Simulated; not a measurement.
# AlCu: the cost of one run

Program: an electronic-structure code. Level of theory: DFT r2SCAN, scalar-relativistic, plane waves, PAW. These are calculated values, not measurements.

### Step 1. The system as given

The structure is cubic, space group Pm-3m (No. 221). The conventional cell has a = 2.957 Å, b = 2.957 Å, c = 2.957 Å, α = 90.00°, β = 90.00°, γ = 90.00°. Around Al (site symmetry m-3m) lie 8 Cu at 2.56 Å. Cu (site symmetry m-3m) is surrounded by 8 Al at 2.56 Å.

Structure file:

```
Al Cu
1.0
     2.95683    0.00000    0.00000
     0.00000    2.95683    0.00000
     0.00000    0.00000    2.95683
Al Cu
1 1
Direct
  0.00000 0.00000 0.00000
  0.50000 0.50000 0.50000
```

It goes back to an entry of the Materials Project, which need not be the stable form.

It is the result of an earlier relaxation at this level (volume 12.93 Å³/atom; gap on the mesh: none (metal)).

### Step 2. The scan

The energy is mapped over two homogeneous strains (x along [1 0 0], y along [0 1 0], z along [0 0 1] of the conventional cell).

First coordinate, strain +e along x and -e along y: 7 values from −15 to 15 %. Second coordinate, strain +e along z and -e/2 along x and y: 7 values from −15 to 15 %.

Nothing else is relaxed (symmetry fixes all fractional coordinates). Energies count from the relaxed crystal. Points are written as (first, second).

### Step 3. Grid point (−10 %, −15 %)

Contents of input.yaml:

```yaml
crystal:
  lattice:
    - [2.8829106473, 0.0, 0.0]
    - [0.0, 3.4742769339, 0.0]
    - [0.0, 0.0, 2.5133067181]
  atoms:
    - { symbol: Al, position: [0.0, 0.0, 0.0] }
    - { symbol: Cu, position: [0.5, 0.5, 0.5] }
basis:
  ecutwfc: 520.0
kpoints:
  mp_grid: { grid: [16, 16, 16] }
hamiltonian:
  xc: r2scan
scf:
  occupations: { method: gaussian, width: 0.15 }
output:
  forces: true
  stress: true
  eigenvalues: true
  write_density: true
  write_potential: true
  elf: true
  volumetric_format: npy
```

The run is started by

```bash
$ dft run input.yaml --threads 1 --pin off --max-ram 2048MiB --backend cpu --events-out ev --progress --plain --runs-dir out
```

What time and memory should one allow on 1 thread of Arm Neoverse V1, shared host?

About 52 s, with a peak of 0.61 GiB.
